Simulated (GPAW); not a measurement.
Write an ASE script for GPAW 26.7.0 that does the following.

```yaml
Task: equation of state
Functional: PBE
Potentials_or_basis: GPAW PAW data sets (gpaw-data 1.2.1)
Cutoff: 800 eV
Basis: pw
k_mesh: 11 × 11 × 6
Occupations: fermi-dirac, width 0.05 eV
Spin: no spin polarisation
Maxiter: 150
Eos_scales: "[0.94, 0.96, 0.98, 1.0, 1.02, 1.04, 1.06]"
```

The system is LiPt.

```
Pt Li
1.0
     2.72800    0.00000    0.00000
    -1.36400    2.36252    0.00000
     0.00000    0.00000    4.22600
Pt Li
1 1
Direct
  0.66667 0.33333 0.00000
  0.00000 0.00000 0.50000
```

The input as run:

run.py

```python
from ase import Atoms
from ase.eos import EquationOfState
from ase.io import Trajectory
from ase.units import GPa
from gpaw import GPAW, PW

atoms = Atoms(['Pt', 'Li'],
              cell=[[2.728, 0.0, 0.0],
                    [-1.364, 2.3625173015, 0.0],
                    [0.0, 0.0, 4.226]],
              scaled_positions=[[0.6666666667, 0.3333333333, 0.0],
                                [0.0, 0.0, 0.5]],
              pbc=True)

traj = Trajectory('eos.traj', 'w')
volumes, energies = [], []
for x in [0.94, 0.96, 0.98, 1.0, 1.02, 1.04, 1.06]:
    a = atoms.copy()
    a.set_cell(atoms.cell * x**(1 / 3), scale_atoms=True)
    calc = GPAW(mode=PW(800),
                xc='PBE',
                kpts={'size': (11, 11, 6), 'gamma': True},
                occupations={'name': 'fermi-dirac', 'width': 0.05},
                nbands=19,
                convergence={'density': 1e-05, 'energy': 1e-05},
                maxiter=150,
                txt=f'eos-{x:.2f}.txt')
    a.calc = calc
    energies.append(a.get_potential_energy(force_consistent=True))
    volumes.append(a.get_volume())
    p = -a.get_stress()[:3].mean() / GPa
    calc.write(f'eos-{x:.2f}.gpw')
    traj.write(a)
    print(f'{x:.2f} {volumes[-1]:10.4f} A^3 {energies[-1]:14.6f} eV {p:9.3f} GPa', flush=True)

v0, e0, B = EquationOfState(volumes, energies, eos='birchmurnaghan').fit()
print(f'V0 = {v0:.4f} A^3, E0 = {e0:.6f} eV, B0 = {B / GPa:.2f} GPa')
```

Potentials or basis: GPAW PAW data sets (gpaw-data 1.2.1), pw.

Run with:

```sh
$ OMP_NUM_THREADS=1 python run.py
```

Results of the run:

| Quantity | Value |
| --- | --- |
| Equilibrium volume | 14.13 Å³/atom |
| Bulk modulus at fixed shape and positions | 120 GPa |
| Pressure derivative of the bulk modulus | 5.0 |

Caveat: the cell was scaled at fixed shape and fractional positions, which overstates the stiffness of a crystal with free parameters, most of all of layers and chains.

It took 73 s on 1 thread of AMD EPYC 9R45 96-Core Processor (Zen 5), on a shared host, peak memory 0.38 GiB.
